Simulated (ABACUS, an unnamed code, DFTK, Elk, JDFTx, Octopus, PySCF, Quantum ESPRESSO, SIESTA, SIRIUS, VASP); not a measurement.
## One calculation of PbS, 12 ways

```xyz
2
Lattice="0.0000 2.9657 2.9657 2.9657 0.0000 2.9657 2.9657 2.9657 0.0000" Properties=species:S:1:pos:R:3 pbc="T T T"
Pb    0.0000    0.0000    0.0000
S     2.9657    2.9657    2.9657
```

Alike in all runs: functional PBEsol; k mesh 8 × 8 × 8; occupations fermi-dirac, width 0.05 eV; no spin polarisation; no spin-orbit coupling. Pressure is positive in compression and, in plane waves, holds the error of the finite cutoff.

```tsv
program and potentials	plane-wave cutoff (eV)	notes	band gap (eV)	pressure (GPa)
SIESTA, files PseudoDojo sr-pbesol-0.4.1-standard, DZP (energy shift 0.003 Ry; two zetas on semicore shells)	-	atomic basis; 10 valence electrons an atom on average	0.32	-0.03
JDFTx, PseudoDojo-SR-PBEsol-0.4.1-standard with smoothed tails	762	10 valence electrons an atom on average	0.26	-0.82
SIRIUS, all-electron FP-LAPW, apw+lo standard	-	-	0.25	-
DFTK, PseudoDojo SR PBEsol 0.4.1 standard (PBEsol)	925	10 valence electrons an atom on average	0.26	-0.81
ABACUS, PseudoDojo NC SR 0.4.1 PBEsol standard, plane waves	857	10 valence electrons an atom on average	0.26	-0.80
SIRIUS, PseudoDojo 0.4.1 PBEsol standard (scalar relativistic)	765	10 valence electrons an atom on average	0.26	-0.82
Octopus, pseudodojo_pbesol (PseudoDojo 0.4, PBEsol)	-	10 valence electrons an atom on average	0.26	-
VASP, PBE PAW files Pb_d, S, 520 eV	520	potentials made for PBE; 10 valence electrons an atom on average	?	?
PySCF, DZVP-MOLOPT-SR/GTH-PBE (potentials made for PBE)	-	atomic basis; potentials made for PBE; 5 valence electrons an atom on average	0.23	-
unnamed code, all-electron LAPW, scalar-relativistic	-	-	0.25	-0.85
Quantum ESPRESSO, GBRV 1.5 PBEsol	612	10 valence electrons an atom on average	0.26	-1.05
Elk, all-electron APW+lo, large basis	-	-	0.25	-
```

Problem. Estimate from the other rows what the run with VASP, PBE PAW files Pb_d, S, 520 eV gave.

Solution. Band gap 0.25 eV; pressure -0.90 GPa. The other rows, which needn't bracket it: band gap 0.23 to 0.32; pressure -1.05 to -0.03.

Cost (inputs of 2 atoms): PBEsol single point in Quantum ESPRESSO, 18 s on 2 MPI ranks. The hosts were shared with other jobs. The unnamed code was a development build. The version of Quantum ESPRESSO was 7.5.
